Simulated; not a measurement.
# Tl2SnCl6: the band gap up the ladder of functionals

One table from this session's results is given with a row withheld; the runs are named, their logs left out.

Code: an electronic-structure code. PAW datasets, plane waves. Calculated at 0 K for a non-magnetic cell.

**The cell**

The cell was relaxed beforehand with r2SCAN+rVV10.

Space group Fm-3m (No. 225), cubic; conventional cell a = 9.872 Å, 26.73 Å³ an atom. Tl has 12 Cl at 3.49 Å; Sn has 6 Cl at 2.44 Å; Cl has 1 Sn at 2.44 Å and 4 Tl at 3.49 Å.

The structure in full:

```cif
data_structure
_symmetry_space_group_name_H-M 'Fm-3m'
_symmetry_Int_Tables_number 225
_cell_length_a 9.8723
_cell_length_b 9.8723
_cell_length_c 9.8723
_cell_angle_alpha 90.000
_cell_angle_beta 90.000
_cell_angle_gamma 90.000
_cell_volume 962.18
loop_
_atom_site_label
_atom_site_type_symbol
_atom_site_symmetry_multiplicity
_atom_site_Wyckoff_symbol
_atom_site_fract_x
_atom_site_fract_y
_atom_site_fract_z
_atom_site_occupancy
Tl1 Tl 8 c 0.25000 0.75000 0.75000 1
Sn1 Sn 4 a 0.00000 0.00000 0.00000 1
Cl1 Cl 24 e 0.24704 0.00000 0.00000 1
```

Set-up of the first run:

input.yaml reads:

```yaml
crystal:
  lattice:
    - [0.0, 4.9361590214, 4.9361590214]
    - [4.9361590214, 0.0, 4.9361590214]
    - [4.9361590214, 4.9361590214, 0.0]
  atoms:
    - { symbol: Tl, position: [0.25, 0.25, 0.25] }
    - { symbol: Tl, position: [0.75, 0.75, 0.75] }
    - { symbol: Sn, position: [0.0, 0.0, 0.0] }
    - { symbol: Cl, position: [0.7529609925, 0.2470390075, 0.2470390075] }
    - { symbol: Cl, position: [0.2470390075, 0.7529609925, 0.2470390075] }
    - { symbol: Cl, position: [0.2470390075, 0.7529609925, 0.7529609925] }
    - { symbol: Cl, position: [0.7529609925, 0.2470390075, 0.7529609925] }
    - { symbol: Cl, position: [0.2470390075, 0.2470390075, 0.7529609925] }
    - { symbol: Cl, position: [0.7529609925, 0.7529609925, 0.2470390075] }
kpoints:
  mp_grid: { grid: [4, 4, 4] }
  band_path:
    path:
      - [[0.0, 0.0, 0.0], [0.5, -5.806431186837e-36, 0.5], [0.625, 0.25, 0.625]]
      - [[0.375, 0.375, 0.75], [0.0, 0.0, 0.0], [0.5, 0.5, 0.5], [0.5, 0.25, 0.75], [0.5, -5.806431186837e-36, 0.5]]
    npoints: 10
hamiltonian:
  xc: pbe
scf:
  occupations: { method: fermi_dirac, width: 0.02 }
  n_extra_bands: 6
output:
  forces: true
  stress: true
  eigenvalues: true
```

On the command line:

```console
$ dft run input.yaml --threads 2 --pin off --max-ram 20275MiB --backend cpu --events-out ev --progress --plain --runs-dir out
```

Steps of the session up to this table: PBE band path; r2SCAN; HSE06 at the same geometry; Single point with PBE+SOC; Single point with PBE0.

One table of the session follows, with a row left open; its other results are not shown here.

```
  level  gap (eV)
    PBE         ?
 r2SCAN      2.84
  HSE06      3.46
PBE+SOC      2.37
   PBE0      4.17
```

**Question.** Estimate the row for PBE.

The run gave: gap (eV): 2.38. In the column «gap (eV)» it lies between PBE+SOC (2.37) and r2SCAN (2.84).

What this shows: The gap runs from 2.37 eV (PBE+SOC) to 4.17 eV (PBE0). Against HSE06, PBE is short by 1.08 eV, at 69 % of it, and r2SCAN 82 %. PBE0 lies 0.71 eV above HSE06, which differs from it by screening the long-range exchange. The levels disagree on whether the gap is direct.

Caveats from the session: Warnings in the runs' records: stress scf threshold loose, stress exchange threshold loose.

Run times: 5 timed runs behind this (inputs of 9 atoms) needed 6.2 s to 1.7 min of wall time each (median 12 s), on 2 threads of AMD EPYC 7R13 (Zen 3), plus one NVIDIA H100 GPU for 3 of the runs. Among them: PBE band structure, 6.2 s on 2 threads; r2SCAN single point, 7 s on 2 threads; PBE0 single point, 89 s on one NVIDIA H100 GPU, with 2 threads; HSE06 single point, 1.7 min on one NVIDIA H100 GPU, with 2 threads. Each time covers all that its run computed. The hosts were shared, so the times are rough. The program was a development build.
